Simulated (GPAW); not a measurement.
Crystal: SnAs.

```xyz
2
Lattice="0.0000 2.9760 2.9760 2.9760 0.0000 2.9760 2.9760 2.9760 0.0000" Properties=species:S:1:pos:R:3 pbc="T T T"
Sn    0.0000    0.0000    0.0000
As    2.9760    2.9760    2.9760
```

The cell isn't the ideal one: volume scaled by 1.15.

| Quantity | Value |
| --- | --- |
| Program | GPAW 26.7.0 |
| Task | relaxation of cell and atoms |
| Functional | RPBE |
| Potentials or basis | the program's PAW data sets (release 1.2.1) made for this functional |
| Cutoff | 600 eV |
| Basis | pw |
| k mesh | 8 × 8 × 8 |
| Occupations | fermi-dirac, width 0.05 eV |
| Spin | no spin polarisation |

At the start: pressure -2.7 GPa; volume 26.36 Å³/atom.

Where does the relaxation end?

Over 3 steps the energy falls by 11.3 meV/atom and the volume is 24.97 Å³/atom (-5.3 %); space group Fm-3m (No. 225, to 0.05 Å).

Step by step:
| step | energy change (eV) | largest force (eV/Å) | pressure (GPa) | volume (Å³) |
| --- | --- | --- | --- | --- |
| 1 | 0.0000 | 0.0000 | -2.66 | 52.71 |
| 2 | -0.0075 | 0.0000 | -2.22 | 52.22 |
| 3 | -0.0225 | 0.0000 | 0.19 | 49.94 |

Final structure:
```xyz
2
Lattice="0.0000 2.9228 2.9228 2.9228 0.0000 2.9228 2.9228 2.9228 0.0000" Properties=species:S:1:pos:R:3 pbc="T T T"
Sn    0.0000    0.0000    0.0000
As    2.9228    2.9228    2.9228
```

Caveat: the real-space grid changes only in steps as the cell moves.

The RPBE cell relaxation behind this (2 atoms in its input) took 53 s of wall time on one thread of Arm Neoverse V1. The host was shared with other jobs, which can slow a run.
